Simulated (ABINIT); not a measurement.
Runs of ABINIT 10.8.3 (patched build) on TlCl. The structure is cubic, space group Pm-3m (No. 221). Conventional cell: a = 3.834 Å, b = 3.834 Å, c = 3.834 Å, α = 90.00°, β = 90.00°, γ = 90.00°. Tl (site symmetry m-3m) is surrounded by 8 Cl at 3.32 Å. Cl (site symmetry m-3m) is surrounded by 8 Tl at 3.32 Å. 

```csv
task,level,potentials or basis,k mesh,cutoff (eV),fine-grid cutoff,gap on the mesh (eV),pressure (GPa)
band structure,PBEsol,JTH PAW PBE v2.0,7 × 7 × 7,680,1278.94 eV,-,-1.7
single point,r2SCAN,JTH PAW PBE v2.0,4 × 4 × 4,816,1414.99 eV,2.51,(b)
single point,LDA,JTH PAW LDA v2.0,9 × 9 × 9,680,1278.94 eV,2.18,-3.5
single point,LDA,JTH PAW LDA v2.0,6 × 6 × 6,680,1278.94 eV,1.87,-3.5
band structure,revPBE,JTH PAW PBE v2.0,7 × 7 × 7,680,1278.94 eV,-,(a)
```

Alike in all rows: no spin polarisation; cell as given; smearing fermi-dirac 0.05 eV.

Fill in the values left out.

(a) 2.6; (b) 0.1.

Caveats: the PAW data sets were made with another functional, which shifts forces and pressure a little (some runs); spin-orbit coupling is left out, which as a rule narrows the gap of such compounds by several tenths of an eV (some runs); spin-orbit coupling is left out, which moves the levels of the heavy elements (some runs); an odd mesh through Γ misses points on the zone boundary, where band edges often lie (some runs).

A k mesh can miss the band edges, and the runs leave out spin-orbit coupling on Tl.

Runs at the PBE level aren't shown here.

Wall times with 2 atoms in the input: LDA single point (2 runs), 33 to 59 s each; revPBE band structure, 73 s; r2SCAN single point, 83 s; PBEsol band structure, 96 s. They ran on one thread of Intel Xeon Platinum 8375C (Ice Lake). Launch command: `abinit run.abi > log 2>&1`. Each time covers all that its run computed. The hosts were shared with other jobs, which can slow a run.
